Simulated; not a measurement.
**Te2Mo: band edges up the ladder**

Aim: the gap, band edges and levels at named points of Te2Mo.

Method: DFT PBE+D3(BJ), scalar-relativistic, plane waves, PAW.

That is the level of the relaxation; later steps name their own.

1 further run of the same task is left out (set aside as unsound or not needed).

**Measured values to compare with.**

Refinement of the X-ray pair distribution function of a ground, Te-flux-grown powder at 300 K gives a = 3.5186 Å and c = 13.9631 Å [11]. The smallest, indirect gap was measured in three ways on crystals grown by chemical vapour transport: 0.83 ± 0.05 eV from the threshold voltages of ionic-liquid-gated flakes at 270 K, 0.88 ± 0.05 eV from the extrapolated optical absorption edge at room temperature, and 0.96 ± 0.02 eV from tunnelling band onsets at 77 K [3]. The errors stand for band tails, the unknown energy of the phonon involved and sample-to-sample scatter, respectively [3]. Cooling widens the gap, which may explain part of the higher tunnelling value. Ellipsometry on exfoliated multilayers places the A exciton at 1.062 eV [10]; this is a bound state, so it lies below the direct quasiparticle gap. At 1550 nm the refractive index is about 4.84 in-plane and 3.3 out-of-plane [10], the latter being harder to determine by this technique. Photoemission from bulk-like flakes at 30–40 K gives a valence-band splitting at K of 252 meV, larger than in the monolayer and bilayer [8]. The splitting contains both spin-orbit and interlayer coupling, so a scalar-relativistic calculation is no match for it. The hole mass fitted at K along Γ–K is 1.56 m₀, about 2.5 times the value calculated in the same paper [8]; it depends on the fit range and should be used with caution.

Room-temperature Raman spectra of commercial crystals show E₂g² at 26.9, E₁g at 119.6 (edge plane only), A₁g at 173.3 and E₂g¹ at 234.0 cm⁻¹ with 632.8 nm excitation [1]. With 488 nm excitation, A₁g is at 174.47 cm⁻¹ and the high-frequency in-plane mode, there labelled E₂g², at 235.80 cm⁻¹ [2]; the two sets thus differ by 1–2 cm⁻¹. Bands at 143.3, 183.4, 201.7 and 207.4 cm⁻¹ are assigned to second-order processes at M [1] and are not zone-centre frequencies. The silent bulk modes B₂g (40.3 cm⁻¹), E₂u (117.2 cm⁻¹) and B₁u (168.9 cm⁻¹) are derived from a force-constant fit to N-layer Raman data [4]. The infrared-active E₁u mode appears at 235 cm⁻¹ in absorption spectra taken under pressure [5]. Resistivity indicates metallization at 15 GPa [6]. Muon spin rotation finds a local field that saturates at 200 mT at low temperature, read as long-range magnetic order below about 40 K [11]. A later study concludes that the host has no intrinsic magnetic order and that the signal comes from a magnetic muonium state [7]; on that reading the field does not describe the undisturbed crystal. In a few-layer film on sapphire with Te:Mo = 1.91, the Mo 3d₅/₂ and 3d₃/₂ binding energies are 227.8 and 230.9 eV, and those of Te 3d₅/₂ and 3d₃/₂ are 572.4 and 582.8 eV [9]. The separation of the two 3d₅/₂ levels, 344.7 eV [9], does not depend on the energy reference and is the safer quantity to compare.

Sources

[1] "Polarization analysis of first- and second-order Raman scattering from MoTe$_2$ single crystal" (2016, arXiv:1612.06218)
[2] "MBE growth of 2H-MoTe2 and 1T'-MoTe2 on 3D substrates" (2017, arXiv:1705.00651)
[3] "Surface transport and band gap structure of exfoliated 2H-MoTe$_2$ crystals" (2014, arXiv:1407.1219)
[4] "Unified description of the optical phonon modes in $N$-layer MoTe$_2$" (2015, arXiv:1509.02823)
[5] "Broadband infrared study of pressure-tunable Fano resonance and metallization transition in 2H-MoTe2" (2022, doi:10.1038/s41598-022-22089-0)
[6] "Superconductivity in Weyl Semimetal Candidate MoTe2" (2015, arXiv:1508.03502)
[7] "Hydrogen-impurity induced unconventional magnetism in semiconducting molybdenum ditelluride" (2022, arXiv:2206.03051)
[8] "Direct Measurement of the Electronic Structure and band gap nature of atomic-layer-thick 2H-MoTe2" (2020, arXiv:2001.05894)
[9] "Structural and Electrical Properties of MoTe$_2$ and MoSe$_2$ Grown by Molecular Beam Epitaxy" (2016, arXiv:1603.02656)
[10] "Optical Constants of Several Multilayer Transition Metal Dichalcogenides Measured by Spectroscopic Ellipsometry in the 300–1700 nm Range: High Index, Anisotropy, and Hyperbolicity" (2022, doi:10.1021/acsphotonics.2c00433)
[11] "Magnetism in Semiconducting Molybdenum Dichalcogenides" (2017, arXiv:1711.05392)

Compared below:

From “Broadband infrared study of pressure-tunable Fano resonance and metallization transition in 2H-MoTe2”, 2022, pmc:9569381, for a bulk crystal of Te2Mo at 300 K: band gap 0.88 ± 0.05 eV (indirect).

The runs below are set against these values where they give the same quantity.

## Step 1: Starting point

Symmetry: P6_3/mmc, No. 194, hexagonal system. The conventional cell has a = 3.496 Å, b = 3.496 Å, c = 13.702 Å, α = 90.00°, β = 90.00°, γ = 120.00°. Te (site symmetry 3m) is surrounded by 3 Mo at 2.72 Å. Mo (site symmetry -6m2) has 6 Te at 2.72 Å as nearest neighbours.

Coordinates:

```
CELL_PARAMETERS angstrom
3.49637 0.00000 0.00000
-1.74819 3.02795 0.00000
0.00000 0.00000 13.70174
ATOMIC_POSITIONS crystal
Te 0.33333 0.66667 0.61735
Te 0.66667 0.33333 0.11735
Te 0.33333 0.66667 0.88265
Te 0.66667 0.33333 0.38265
Mo 0.33333 0.66667 0.25000
Mo 0.66667 0.33333 0.75000
```

This cell was relaxed beforehand with the same method: volume 24.18 Å³/atom, gap on the mesh 0.67 eV.

## Step 2: Band edges over the whole zone

input.yaml

```yaml
crystal:
  lattice:
    - [3.4963748211, 0.0, 0.0]
    - [-1.7481874106, 3.0279494163, 0.0]
    - [0.0, 0.0, 13.701742066]
  atoms:
    - { symbol: Te, position: [0.3333333333, 0.6666666667, 0.6173474411] }
    - { symbol: Te, position: [0.6666666667, 0.3333333333, 0.1173474411] }
    - { symbol: Te, position: [0.3333333333, 0.6666666667, 0.8826525589] }
    - { symbol: Te, position: [0.6666666667, 0.3333333333, 0.3826525589] }
    - { symbol: Mo, position: [0.3333333333, 0.6666666667, 0.25] }
    - { symbol: Mo, position: [0.6666666667, 0.3333333333, 0.75] }
basis:
  ecutwfc: 420
kpoints:
  mp_grid: { grid: [9, 9, 2] }
  band_path: { path: [VBM, CBM], npoints: 2 }
hamiltonian:
  xc: pbe
  dispersion: d3bj
scf:
  occupations: { method: gaussian, width: 0.02 }
output:
  forces: true
  stress: true
  eigenvalues: true
```

On the command line:

```console
dft run input.yaml --threads 4 --pin off --max-ram 10240MiB --backend cpu --events-out ev --progress --plain --runs-dir out
```

Output, cut to the lines that bear on the results:

```text
Warning: RAYON_NUM_THREADS=4 ignored (pool sized by the plan → 4); use --threads N
[...]
Pseudopotentials: kind: paw
Pseudopotential: Te, paw, valence charge 16, recommended cutoff 420 eV (normal), Te.paw
Pseudopotential: Mo, paw, valence charge 14, recommended cutoff 420 eV (normal), Mo.paw
Functional definition: PBE
[...]
Crystal: 6 atoms, lattice volume = 145.058 Å³
Basis set: ecut = 420 eV, 2835 PW (Γ), exchange–correlation on 48×48×192 points (8 copies of the dense FFT grid, shifted against one another)
Bands: 56, of which v1, the nominal top of the filled ones, is band 46 counted from 1 (45 counted from 0)
Symmetry: 24 space group operations
Space group: P63/mmc (ITA 194), of the structure as read, at distance tolerance 5.3e-5 Å
k-points: 24 of 162
[...]
SCF iter   1: F=—  HF=-37836.626152 eV  |F-HF|=—  |Δ(HF+E_count)|=         —  Δρ=4.30e-3  dr2=1.15e-2  ethr=1.77e-3  ⟨swp⟩=7.5  Hψ=5236  notcnv=0  defer=1
[...]
SCF iter   7: F=-37836.637813 eV  HF=-37836.637813 eV  |F-HF|=1.13e-8  |Δ(HF+E_count)|=   1.96e-7  Δρ=3.36e-6  dr2=2.23e-8  ethr=1.09e-10  ⟨swp⟩=10.2  Hψ=5197  notcnv=0
[...]
NSCF: frozen V_eff on 28 k-points
NSCF: frozen V_eff on 28 k-points
NSCF: frozen V_eff on 28 k-points
NSCF: frozen V_eff on 28 k-points
NSCF: frozen V_eff on 3 k-points
NSCF: frozen V_eff on 14 k-points
NSCF: frozen V_eff on 16 k-points
NSCF: frozen V_eff on 3 k-points
NSCF: frozen V_eff on 10 k-points
NSCF: frozen V_eff on 5 k-points
NSCF: frozen V_eff on 13 k-points
NSCF: frozen V_eff on 7 k-points
NSCF: frozen V_eff on 5 k-points
NSCF: frozen V_eff on 13 k-points
NSCF: frozen V_eff on 5 k-points
NSCF: frozen V_eff on 2 k-points
NSCF: frozen V_eff on 3 k-points
SCF converged after 7 iterations
Free energy (F): -37836.637813 eV
[...]
E sigma→0 (E₀):  -37836.637813 eV
Fermi energy:    13.428468 eV
[...]
--- Forces (eV/Å), atoms counted from 1 ---
  atom   1  Te     0.00000000     0.00000000     0.00469165
  atom   2  Te    -0.00000000    -0.00000000     0.00469165
  atom   3  Te    -0.00000000     0.00000000    -0.00469165
  atom   4  Te    -0.00000000    -0.00000000    -0.00469165
  atom   5  Mo     0.00000000     0.00000000    -0.00000000
  atom   6  Mo     0.00000000    -0.00000000     0.00000000
[...]
--- Stress (GPa, compression-positive) ---
       -0.002940      -0.000000       0.000000
       -0.000000      -0.002940       0.000000
        0.000000       0.000000      -0.036995
  P = ⅓ Tr σ = -0.0143 GPa (-0.143 kbar)
--- Band table (eV; the first three rows and the last of 24) ---
[...]
```

Wall time 16 s (4 threads of Intel Xeon at 2.70GHz, shared host); peak memory 0.6 GiB.

## Step 3: Levels with PBE+D3(BJ) on the hybrid's mesh

input.yaml, as its differences from that of step 2:

```diff
@@ -15,4 +15,13 @@
 kpoints:
-  mp_grid: { grid: [9, 9, 2] }
-  band_path: { path: [VBM, CBM], npoints: 2 }
+  mp_grid: { grid: [6, 6, 2] }
+  band_path:
+    path:
+      - [0.0, 0.0, 0.0]
+      - [0.5, 0.0, 0.0]
+      - [0.3333333333, 0.3333333333, 0.0]
+      - [0.0, 0.0, 0.5]
+      - [0.5, 0.0, 0.5]
+      - [0.3333333333, 0.3333333333, 0.5]
+      - [0.197917, 0.195313, 0.0]
+    npoints: 1
 hamiltonian:
@@ -22,2 +31,3 @@
   occupations: { method: gaussian, width: 0.02 }
+  n_extra_bands: 6
 output:
```

On the command line:

```console
dft run input.yaml --threads 4 --pin off --max-ram 10240MiB --backend cpu --events-out ev --progress --plain --runs-dir out
```

Output:

```text
Warning: RAYON_NUM_THREADS=4 ignored (pool sized by the plan → 4); use --threads N
scf.n_extra_bands = 6 over 46 filled bands (N_el = 92.0): the run solves 52 bands
Engine: dft, x86_64-unknown-linux-gnu
Pseudopotentials: kind: paw
Pseudopotential: Te, paw, valence charge 16, recommended cutoff 420 eV (normal), Te.paw
Pseudopotential: Mo, paw, valence charge 14, recommended cutoff 420 eV (normal), Mo.paw
Functional definition: PBE
  parameter kappa = 0.804
  parameter beta = 0.06672455060314922
  exchange = pbe_x(kappa = kappa, mu = beta*pi^2/3)
  correlation = pbe_c(beta = beta)
Crystal: 6 atoms, lattice volume = 145.058 Å³
Basis set: ecut = 420 eV, 2835 PW (Γ), exchange–correlation on 48×48×192 points (8 copies of the dense FFT grid, shifted against one another)
Bands: 52, of which v1, the nominal top of the filled ones, is band 46 counted from 1 (45 counted from 0)
Symmetry: 24 space group operations
Space group: P63/mmc (ITA 194), of the structure as read, at distance tolerance 5.3e-5 Å
k-points: 14 of 72
Non-local potential: Te, projectors of the file, l = 0: 2, l = 1: 2, l = 2: 2, l = 3: 2
Non-local potential: Mo, projectors of the file, l = 0: 3, l = 1: 2, l = 2: 2, l = 3: 1
PAW form: soft (Blöchl's): semilocal exchange-correlation on the pseudo side does not see the compensation charge
PAW one-centre angular grid: Te, 590 points (default); XC on 64 Gauss nodes
PAW one-centre angular grid: Mo, 590 points (default); XC on 64 Gauss nodes
Initial density: superposition of atomic densities (neutral atoms: chi_scale 0, normalization atom), corrected by the library's trained network
Initial wavefunctions: pseudopotential atomic-orbital guess
Functional: x = pbe(κ = 0.804, μ = 0.2195149727645171), c = pbe(β = 0.06672455060314922)
SCF iter   1: F=—  HF=-37836.626867 eV  |F-HF|=—  |Δ(HF+E_count)|=         —  Δρ=4.30e-3  dr2=1.09e-2  ethr=1.77e-3  ⟨swp⟩=6.9  Hψ=2749  notcnv=0
preconditioner: auto → Resta (q_TF=auto, 2.529 Å⁻¹)  ε∞=9.2  [insulator: Δε(μ)=0.719 eV  Ē_g=6.476 eV  σ=0.020 eV  W_gap=1.00  n_scr=52 (ndim 8)  ℏωp=18.5 eV  f_vac=0.012  D(μ)=0.00/eV (n_scr^D=0)  ε∞_Penn≈9.2]
SCF iter   2: F=—  HF=-37836.634341 eV  |F-HF|=—  |Δ(HF+E_count)|=   7.47e-3  Δρ=2.53e-3  dr2=3.16e-3  ethr=1.18e-5  ⟨swp⟩=2.0  Hψ=1182  notcnv=0  defer=22
SCF iter   3: F=—  HF=-37836.637585 eV  |F-HF|=—  |Δ(HF+E_count)|=   3.24e-3  Δρ=1.15e-3  dr2=1.10e-3  ethr=3.43e-6  ⟨swp⟩=2.0  Hψ=932  notcnv=0  defer=22
SCF iter   4: F=—  HF=-37836.638454 eV  |F-HF|=—  |Δ(HF+E_count)|=   8.69e-4  Δρ=1.04e-4  dr2=1.31e-5  ethr=1.19e-6  ⟨swp⟩=2.0  Hψ=951  notcnv=0  defer=22
SCF iter   5: F=—  HF=-37836.638484 eV  |F-HF|=—  |Δ(HF+E_count)|=   2.98e-5  Δρ=3.73e-5  dr2=2.15e-6  ethr=1.42e-8  ⟨swp⟩=3.0  Hψ=1356  notcnv=0  defer=22
SCF iter   6: F=—  HF=-37836.638487 eV  |F-HF|=—  |Δ(HF+E_count)|=   3.30e-6  Δρ=1.05e-5  dr2=1.82e-7  ethr=2.33e-9  ⟨swp⟩=3.0  Hψ=1328  notcnv=0  defer=22
SCF iter   7: F=-37836.638488 eV  HF=-37836.638488 eV  |F-HF|=1.24e-8  |Δ(HF+E_count)|=   1.82e-7  Δρ=3.44e-6  dr2=2.41e-8  ethr=1.09e-10  ⟨swp⟩=7.9  Hψ=2748  notcnv=0
SCF 1 converged in 7 iterations: F = -37836.638488 eV  dr2 = 2.41e-8
NSCF: frozen V_eff on 7 k-points
SCF converged after 7 iterations
Free energy (F): -37836.638488 eV
Harris-Foulkes:  -37836.638488 eV  (|F-HF|=1.24e-8)
Internal energy: -37836.638488 eV  (E = F + TS)
E sigma→0 (E₀):  -37836.638488 eV
Fermi energy:    13.448933 eV
--- Per-component energies (eV) ---
  E_band       = -1093.360696
  E_kinetic    = 1610.823713
  E_local      = -6940.511614  (includes V_loc(G=0)·N_el)
  E_nonlocal   = -952.615787
  E_hartree    = 3938.764593
  E_xc         = -866.721181
  E_vxc        = -878.257498  (∫ρ·V_xc dr)
  E_paw        = -25053.933043  (= ΣΔE_a)
  E_vpaw       = -1810.335460  (= ΣTr[D̂ρ^β])
  E_aug_tail   = -0.000574  (compensation charges beyond the density's cutoff)
  E_ewald      = -9569.119970
  E_disp       = -3.324625  (pairwise vdW)
  E_smearing   = -0.000000  (= −TS)
  E_closure    = 0.000000  (closes the sum)
  Σ components = -37836.638488   (vs F -37836.638488, Δ=0.00e0)
--- Forces (eV/Å), atoms counted from 1 ---
  atom   1  Te    -0.00000000     0.00000000     0.00148439
  atom   2  Te    -0.00000000    -0.00000000     0.00148439
  atom   3  Te    -0.00000000     0.00000000    -0.00148439
  atom   4  Te     0.00000000    -0.00000000    -0.00148439
  atom   5  Mo     0.00000000     0.00000000    -0.00000000
  atom   6  Mo     0.00000000    -0.00000000     0.00000000
  max |Σ_I F_I| component: 1.16e-17 eV/Å
--- Stress (GPa, compression-positive) ---
        0.015183      -0.000000      -0.000000
       -0.000000       0.015183       0.000000
       -0.000000       0.000000      -0.092031
  P = ⅓ Tr σ = -0.0206 GPa (-0.206 kbar)
--- Band table (eV; the first three rows and the last of 14) ---
  k-point 0: bands = ["-47.7538", "-47.7538", "-23.6848", "-23.6848", "-23.6842", "-23.6842", "-23.6740", "-23.6740", "-23.6736", "-23.6736", "-23.6217", "-23.6217", "-23.6189", "-23.6189", "-23.6115", "-23.6115", "-23.6089", "-23.6089", "-23.6022", "-23.6002", "-23.5939", "-23.5920", "-21.9304", "-21.9304", "-21.7623", "-21.7623", "-21.7623", "-21.7623", "-0.1265", "0.3186", "0.6682", "1.3449", "6.9768", "8.5421", "9.7094", "11.2746", "11.2746", "11.2961", "11.2961", "11.9075", "12.0415", "12.0415", "12.0902", "12.0902", "12.9110", "13.0907", "15.9653", "15.9653", "16.1483", "16.1483", "16.1570", "16.1570"]
  k-point 1: bands = ["-47.7538", "-47.7538", "-23.6845", "-23.6845", "-23.6845", "-23.6845", "-23.6738", "-23.6738", "-23.6738", "-23.6738", "-23.6205", "-23.6205", "-23.6205", "-23.6205", "-23.6100", "-23.6100", "-23.6100", "-23.6100", "-23.6013", "-23.6013", "-23.5928", "-23.5928", "-21.9304", "-21.9304", "-21.7623", "-21.7623", "-21.7623", "-21.7623", "0.0250", "0.0250", "1.0722", "1.0722", "7.5512", "7.5512", "10.9521", "10.9521", "11.2850", "11.2850", "11.2850", "11.2850", "12.0661", "12.0661", "12.0661", "12.0661", "13.0438", "13.0438", "16.0051", "16.0051", "16.0051", "16.0051", "16.3794", "16.3794"]
  k-point 2: bands = ["-47.7513", "-47.7513", "-23.6824", "-23.6818", "-23.6786", "-23.6784", "-23.6780", "-23.6779", "-23.6683", "-23.6679", "-23.6239", "-23.6228", "-23.6209", "-23.6209", "-23.6185", "-23.6161", "-23.6121", "-23.6093", "-23.5992", "-23.5980", "-23.5906", "-23.5890", "-21.9124", "-21.9123", "-21.7995", "-21.7995", "-21.7693", "-21.7693", "0.2694", "0.7051", "0.9698", "1.5982", "7.4062", "8.9321", "9.5399", "10.4149", "10.5218", "10.9943", "11.5674", "11.5710", "11.6273", "11.6495", "11.8358", "11.9928", "12.5943", "12.8193", "14.8738", "15.1487", "15.1593", "15.3946", "15.4535", "15.8420"]
  k-point 13: bands = ["-47.7425", "-47.7425", "-23.6893", "-23.6893", "-23.6666", "-23.6666", "-23.6610", "-23.6610", "-23.6605", "-23.6605", "-23.6399", "-23.6399", "-23.6287", "-23.6287", "-23.6163", "-23.6163", "-23.6161", "-23.6161", "-23.5932", "-23.5932", "-23.5793", "-23.5793", "-21.8821", "-21.8821", "-21.8505", "-21.8505", "-21.8401", "-21.8401", "2.5389", "2.5389", "2.7071", "2.7071", "8.1879", "8.1879", "8.3146", "8.3146", "8.9876", "8.9876", "9.2560", "9.2560", "10.3793", "10.3793", "10.9880", "10.9880", "12.8240", "12.8240", "14.1006", "14.1006", "14.6022", "14.6022", "15.4534", "15.4534"]
```

Run time: 3 s. Hardware: 4 threads of Intel Xeon at 2.70GHz, shared host; peak memory 0.56 GiB.

Levels at named points, in eV from the top of the last band filled by count:

```csv
point,band 44,band 45,band 46,band 47,band 48,band 49
Γ,-1.00,-0.18,0.00,2.87,2.87,3.06
M,-1.03,-0.65,-0.25,1.27,1.35,1.41
K,-1.87,-0.38,-0.08,0.96,1.00,1.00
A,-1.02,-0.05,-0.05,2.91,2.91,2.91
L,-1.04,-0.45,-0.45,1.30,1.30,1.64
H,-2.10,-0.27,-0.27,1.01,1.01,1.51
bottom*,-1.23,-0.76,-0.57,0.60,1.47,1.50
```

* Points where the relaxation's level has its edges, typed into the path; another level's edges can lie beside them.

[end of part 1 of 2]
